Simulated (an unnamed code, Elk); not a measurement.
## unnamed-code LAPW against Elk on YbPb

```xyz
2
Lattice="3.5956 0.0000 0.0000 0.0000 3.5956 0.0000 0.0000 0.0000 4.4430" Properties=species:S:1:pos:R:3 pbc="T T T"
Yb    1.7978    1.7978    2.2215
Pb    0.0000    0.0000    0.0000
```

Atom numbers follow the list: Yb1, Pb2.

The cell is COD entry 1537924, as deposited and not checked against the literature; nothing was relaxed.

Where the f shell is localised, expect the real compound to differ from this run without U.

No spin–orbit coupling, which matters for the heavy atoms here.

Methods: DFT, PBE, all-electron LAPW, scalar-relativistic (unnamed code); DFT, PBE, all-electron APW+lo, Dirac cores, scalar-relativistic bands (Elk 11.2.3 with local patches).

For LAPW: a Γ-centred 9×9×8 k mesh, Fermi–Dirac smearing of 0.05 eV, basis error target 0.25 meV/atom, no spin polarisation. Elk uses a Γ-centred 8×8×7 k mesh, Fermi–Dirac smearing of 0.0816 eV, R·Kmax = 8 on the mean sphere radius, lmax = 10.

Levels are in eV from the Fermi level of each run, named by the unnamed code's filling and matched by band index.

Question: Give the gap or its absence and band levels at some symmetry points as each program finds them.

Answer: Gap: none: bands cross the Fermi level, a metal.
```
                                         quantity  unnamed    Elk  difference
third level below zero at Γ (0.000, 0.000, 0.000)  -0.394  -0.494      -0.100
  highest filled level at Γ (0.000, 0.000, 0.000)  -0.321  -0.405      -0.084
    lowest empty level at Γ (0.000, 0.000, 0.000)   0.179   0.092      -0.087
     third empty level at Γ (0.000, 0.000, 0.000)   3.217   3.139      -0.078
third level below zero at R (0.000, 0.500, 0.500)  -0.356  -0.461      -0.105
  highest filled level at R (0.000, 0.500, 0.500)  -0.322  -0.429      -0.107
    lowest empty level at R (0.000, 0.500, 0.500)   3.705   3.633      -0.072
     third empty level at R (0.000, 0.500, 0.500)   4.404   4.329      -0.075
third level below zero at A (0.500, 0.500, 0.500)  -0.367  -0.471      -0.104
  highest filled level at A (0.500, 0.500, 0.500)  -0.338  -0.448      -0.110
    lowest empty level at A (0.500, 0.500, 0.500)   3.508   3.418      -0.090
     third empty level at A (0.500, 0.500, 0.500)   3.802   3.722      -0.080
```

Question: How closely do the listed levels (all under 8 eV) agree, and where least?

Answer: On average within 91 meV; the largest difference is 110 meV, for the highest filled level at A (0.500, 0.500, 0.500). Mesh, smearing or basis can differ between the runs, so the differences give a measure of numerical error and don't rank the programs.

Wall time with 2 atoms in the input: unnamed code, 61 s, on one thread (processor not recorded). The unnamed code was a development build.
